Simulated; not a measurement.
# Li2O: the effect of functional

The system is Li2O.

```
O Li
1.0
     0.00000    2.34226    2.34226
     2.34226    0.00000    2.34226
     2.34226    2.34226    0.00000
O Li
1 2
Direct
  0.00000 0.00000 0.00000
  0.25000 0.25000 0.25000
  0.75000 0.75000 0.75000
```

The cell comes from a database or a generator and needn't be the stable form of this composition.

The cell isn't the ideal one: volume scaled by 1.02.

Alike in all runs:

| Quantity | Value |
| --- | --- |
| Program | unnamed code |
| Task | single point |
| Potentials or basis | all-electron LAPW, scalar-relativistic |
| Basis error allowed | 0.002 eV/atom |
| k mesh | 10 × 10 × 10 |
| Occupations | fermi-dirac, width 0.05 eV |
| Spin | no spin polarisation |

Task: One run gave: gap on the mesh 5.61 eV; pressure -5.5 GPa. Which functional did it use?
A. r2SCAN
B. LDA
C. PBEsol

Result: A.

| functional | cutoff | gap on the mesh (eV) | pressure (GPa) |
| --- | --- | --- | --- |
| LDA | 249 eV (chosen from the basis error) | 4.73 | -9.1 |
| PBEsol | 250 eV (chosen from the basis error) | 4.75 | -5.0 |
| r2SCAN | 250 eV (chosen from the basis error) | 5.61 | -5.5 |

A k mesh can miss the band edges.

Wall-clock times with 3 atoms in the input: LDA single point, 2.2 s; PBEsol single point, 2.3 s; r2SCAN single point, 2.9 s. They ran on 2 threads of Arm Neoverse V1. The times give a sense of scale, and aren't a controlled comparison. The hosts were shared, so the times are rough. The program was a development build.
